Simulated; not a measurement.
## E(q) of MnPt (P4/mmm)

```yaml
crystal:
  lattice:
    - [2.83000, 0.00000, 0.00000]
    - [0.00000, 2.83000, 0.00000]
    - [0.00000, 0.00000, 3.66000]
  atoms:
    - { symbol: Mn, position: [0.00000, 0.00000, 0.00000] }
    - { symbol: Pt, position: [0.50000, 0.50000, 0.50000] }
```

The source of the geometry is a structure as deposited in COD; atoms and cell stay fixed.

Settings: PBE, 9×9×12 k mesh, Fermi–Dirac smearing of 0.05 eV. PAW means the program on its default frozen-core files; LAPW is all-electron LAPW. Site moments are integrated in spheres about the atoms, whose radii differ between the methods. Start moments of the first PAW run (μB): Mn1 3.7, Pt2 0.4.

Flat spirals without spin–orbit coupling: moments start in the xy plane and turn about z by q·R from cell to cell, and their directions inside a cell are free. q runs from Γ to Z = (0.000, 0.000, 0.500) in reciprocal cell vectors. Energies count from each method's run at q = 0. Each q is a vector of the k mesh, and the mesh is shifted by q/2 where needed, so that both spin components are sampled on the same points as at q = 0. In the program a GGA is taken by the program's default for non-collinear spins.

Q: Where along the line is the energy lowest?

A: The lowest point lies at 1.000 of the way, 70.5 meV/cell under q = 0, so the antiferromagnetic state at the zone boundary wins along this line.
```csv
fraction of Γ–Z,|q| (1/Å),ΔF PAW (meV/cell),ΔF LAPW (meV/cell),"largest moment, PAW (μB)"
0.000,0.000,0.0,0.0,3.73
0.167,0.143,-6.7,–,3.73
0.333,0.286,-14.8,–,3.74
0.500,0.429,-27.9,–,3.75
0.667,0.572,-47.3,-47.2,3.76
0.833,0.715,-64.2,–,3.76
1.000,0.858,-70.5,-70.4,3.76
```

Q: The line ends at half a reciprocal vector. Fit ΔF(f) = A₁(1 − cos πf) + A₂(1 − cos 2πf) to the PAW points, leaving out f = 0.333. What does it give?

A: A₁ = -35.1 and A₂ = +3.3 meV/cell, with a worst miss of 3.6 meV. At f = 0.333 the fit gives -12.6 meV against the computed -14.8. In a Heisenberg model A₁ and A₂ sum the couplings to the first and second lattice planes normal to q.

The runs typed with the search for lower states off end where their start leads. Spin–orbit coupling is left out although heavy atoms are present. The magnetic state is the one that this cell and start allow. It needn't be the compound's measured order, which may need a larger cell or be absent.

Cost: 10 timed runs behind this (inputs of 2 atoms) took 19 s to 4.6 min of wall time each (median 26 s), on 2 threads of Arm Neoverse V2. Launch command: `dft run input.yaml --threads 2 --pin off --max-ram 5120MiB --backend cpu --events-out ev --progress --plain --runs-dir out`. The hosts were shared with other jobs. The program was a development build.
